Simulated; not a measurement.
**P6_3/mmc: 3 crystals compared**

All 3 crystals share space group P6_3/mmc (No. 194) and the same kinds of sites, 4 atoms in the primitive cell. They are database entries and needn't be the stable phases. The set is a selection: crystals with a Fermi surface that the mesh didn't resolve were left out. Cells are relaxed by PAW under the functional.

Quantity: Fermi-surface sums. Level: PBEsol, all-electron LAPW, scalar-relativistic.

```
crystal     cell (conventional)  fine k mesh  smearing (eV)
   SbPd  a = 4.090, c = 5.570 Å      12×12×8           0.08
   ScTe  a = 4.036, c = 6.968 Å      12×12×8           0.10
   TeRh  a = 4.010, c = 5.602 Å      14×14×8           0.10
```

Problem. Rank them by Fermi speed, lowest first.
A. TeRh
B. SbPd
C. ScTe

Solution. C (0.33×10⁶ m/s), A (0.63×10⁶ m/s), B (0.86×10⁶ m/s).

All values:

```json
{"crystal": "SbPd", "N(E_F) (states/eV/atom)": "0.42", "ħω_p (r.m.s. of x, y, z) (eV)": "6.7", "Fermi speed (10⁶ m/s)": "0.86"}
{"crystal": "ScTe", "N(E_F) (states/eV/atom)": "0.80", "ħω_p (r.m.s. of x, y, z) (eV)": "3.3", "Fermi speed (10⁶ m/s)": "0.33"}
{"crystal": "TeRh", "N(E_F) (states/eV/atom)": "0.58", "ħω_p (r.m.s. of x, y, z) (eV)": "5.8", "Fermi speed (10⁶ m/s)": "0.63"}
```

Keep in mind: these sums move with the mesh, by several per cent and more for small sheets.

Timing: 3 timed runs behind this (PBEsol band structure; inputs of 4 atoms) took 2.7 to 3.8 min of wall time each, on 2 threads of various Arm Neoverse and Intel Xeon processors. Launch command: `dft run input.yaml --threads 2 --pin off --max-ram 6144MiB --backend cpu --events-out ev --progress --plain --runs-dir out`. The hosts were shared, so the times are rough. The program was a development build.
